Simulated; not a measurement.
Crystal: TaCuN2.

```
Ta Cu N
1.0
     1.56800    0.90529    5.81267
    -1.56800    0.90529    5.81267
     0.00000   -1.81057    5.81267
Ta Cu N
1 1 2
Direct
  0.50000 0.50000 0.50000
  0.00000 0.00000 0.00000
  0.88100 0.88100 0.88100
  0.11900 0.11900 0.11900
```

| Item | Value |
| --- | --- |
| Program | unnamed code |
| Task | single point |
| Functional | PBEsol |
| Potentials or basis | built-in PAW |
| Cutoff | 420 eV (not typed: the program's choice for these potentials) |
| k mesh | 10 × 10 × 10 |
| Occupations | fermi-dirac, width 0.05 eV |
| Spin | no spin polarisation |

On this cell: pressure 17.6 GPa; largest force 6.408 eV/Å; band gap on the k mesh 0.94 eV, indirect (least direct gap 1.38 eV).

The same run follows on a disturbed copy (atoms moved at random, drawn with an rms of 0.05 Å):

```
CELL_PARAMETERS angstrom
1.56800 0.90529 5.81267
-1.56800 0.90529 5.81267
0.00000 -1.81057 5.81267
ATOMIC_POSITIONS crystal
Ta 0.48658 0.52746 0.48767
Cu 0.99817 0.00461 0.00294
N 0.88661 0.88414 0.87167
N 0.13081 0.10698 0.12200
```

What does the disturbed cell give?

The energy moves by +52.6 meV/atom; pressure 20.2 GPa; largest force 7.047 eV/Å; band gap on the k mesh 1.13 eV, indirect (least direct gap 1.34 eV).

Forces on the atoms (eV/Å):
```
Ta   1.432 -0.463  0.245
Cu   0.119  0.014 -0.114
N   -0.172 -0.379  6.729
N   -1.379  0.828 -6.861
```

Stress tensor (GPa, compression positive):
```
30.25 -1.87  3.12
-1.87 26.54 -3.14
 3.12 -3.14  3.84
```

Caveats: spin-orbit coupling is left out, which moves the levels of the heavy elements; the PAW data sets come from PBE, with cores solved anew for the run's functional, which leaves a small shift of forces and pressure; so large a pressure means that the cell lies far from this level's equilibrium, or that cutoff or potentials fall short (some runs); forces of over 1 eV/Å show positions far from the minimum, so gaps and moduli don't describe the material at rest (some runs).

A k mesh can miss the band edges.

Time and hardware: of two timed runs behind this (PBEsol single point; inputs of 4 atoms), the shorter needed 6.7 s of wall time and the longer 46 s, on one thread of Intel Xeon at 2.3 GHz. Launch command: `dft run input.yaml --threads 1 --pin off --max-ram 3584MiB --backend cpu --events-out ev --progress --plain --runs-dir out`. The hosts were shared, so the times are rough. The program was a development build.
